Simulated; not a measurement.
# SnS2 (Berndtite-2T) under changes of volume

One of the cells (22.432 Å³/atom); the others are scaled copies at fixed shape and fractional positions:

```
Sn S
1.0
     3.63900    0.00000    0.00000
    -1.81950    3.15147    0.00000
     0.00000    0.00000    5.86800
Sn S
1 2
Direct
  0.00000 0.00000 0.00000
  0.66667 0.33333 0.75000
  0.33333 0.66667 0.25000
```

```yaml
Program: an electronic-structure code
Functional: PBE
Potentials_or_basis: all-electron LAPW, scalar-relativistic
Cutoff: 237 eV (chosen from the basis error)
Basis_error_allowed: 0.001 eV/atom
k_mesh: 8 × 8 × 5
Occupations: fermi-dirac, width 0.05 eV
Spin: no spin polarisation
```

| volume (Å³/atom) | energy over the lowest point (meV/atom) | pressure (GPa) | gap on the mesh (eV) | largest force (eV/Å) |
| --- | --- | --- | --- | --- |
| 21.086 | ? | ? | ? | ? |
| 21.535 | 50.29 | 8.4 | 1.56 | 0.681 |
| 21.983 | 29.92 | 6.2 | 1.51 | 0.455 |
| 22.432 | 15.26 | 4.3 | 1.47 | 0.246 |
| 22.880 | 5.74 | 2.6 | 1.42 | 0.055 |
| 23.329 | 0.81 | 1.0 | 1.38 | 0.121 |
| 23.778 | 0.00 | -0.4 | 1.34 | 0.284 |

What does the run at 21.086 Å³/atom give?

Energy over the lowest point 77.03 meV/atom; pressure 10.8 GPa; gap on the mesh 1.60 eV; largest force 0.928 eV/Å.

Worked out: A Birch-Murnaghan fit of order 3 (a polynomial in V^(-2/3)) to the other rows has its minimum at 23.65 Å³/atom with B0 = V·E''(V) = 72 GPa and B' = 4.8 at fixed shape and positions, which overstates the stiffness. It gives 77.12 meV/atom at 21.086 Å³/atom, against the run's 77.03, and -dE/dV = 10.8 GPa, against 10.8. A straight line through the other rows of the gap, of slope -2.22 eV per unit of ln V, extrapolates to 1.60 eV, against the run's 1.60.

Energies are extrapolated to zero smearing.

Caveats: spin-orbit coupling is left out, which moves the levels of the heavy elements; an odd mesh through Γ misses points on the zone boundary, where band edges often lie; this functional lacks dispersion, which binds the layers, so the pressure and a relaxed spacing across them are unreliable.

Run times: 7 timed runs behind this (PBE single point; inputs of 3 atoms) needed 8 s of wall time each, on 2 threads of Arm Neoverse V2. Launch command: `dft run input.yaml --threads 2 --pin off --max-ram 6144MiB --backend cpu --events-out ev --progress --plain --runs-dir out`. The hosts were shared with other jobs. The program was a development build.
